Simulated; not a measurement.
Crystal: TlBi2.

```
Bi Tl
1.0
     5.70866    0.00000    0.00000
    -2.85433    4.94385    0.00000
     0.00000    0.00000    3.39376
Bi Tl
2 1
Direct
  0.33333 0.66667 0.50000
  0.66667 0.33333 0.50000
  0.00000 0.00000 0.00000
```

The cell is a database's computed one.

| Item | Value |
| --- | --- |
| Program | unnamed code |
| Task | relaxation of cell and atoms |
| Functional | revPBE |
| Dispersion | D4 |
| Potentials or basis | built-in PAW |
| Cutoff | 420 eV (not typed: the program's choice for these potentials) |
| k mesh | 6 × 6 × 8 |
| Occupations | fermi-dirac, width 0.05 eV |
| Spin | no spin polarisation |

At the start: volume 31.93 Å³/atom.

Question: How do energy, volume and symmetry change on relaxing?

Answer: It ends after 4 steps and the volume is 30.99 Å³/atom (-2.9 %); space group P6/mmm (No. 191, to 0.05 Å).

The path:
| step | energy change (eV) | largest force (eV/Å) | volume (Å³) |
| --- | --- | --- | --- |
| 1 | 0.0000 | 0.0000 | 95.78 |
| 2 | -0.0119 | 0.0000 | 92.66 |
| 3 | -0.0120 | 0.0000 | 92.98 |
| 4 | -0.0113 | 0.0000 | 92.98 |

Final structure:
```xyz
3
Lattice="5.6560 0.0000 0.0000 -2.8280 4.8982 0.0000 0.0000 0.0000 3.3563" Properties=species:S:1:pos:R:3 pbc="T T T"
Bi    0.0000    3.2655    1.6781
Bi    2.8280    1.6327    1.6781
Tl    0.0000    0.0000    0.0000
```

Caveat: the plane-wave basis is chosen anew once the cell has moved, so the energies of steps on either side of that aren't comparable; the PAW data sets come from PBE, with cores solved anew for the run's functional, which leaves a small shift of forces and pressure.

Cost: the revPBE+D4 cell relaxation behind this (3 atoms in its input) took 8 s (wall time) on 2 threads of Intel Xeon Platinum 8259CL (Skylake/Cascade Lake), with a peak memory of 0.48 GiB. Command: `dft run input.yaml --threads 2 --pin off --max-ram 5632MiB --backend cpu --events-out ev --progress --plain --runs-dir out`. The host was shared, and the program was a development build.
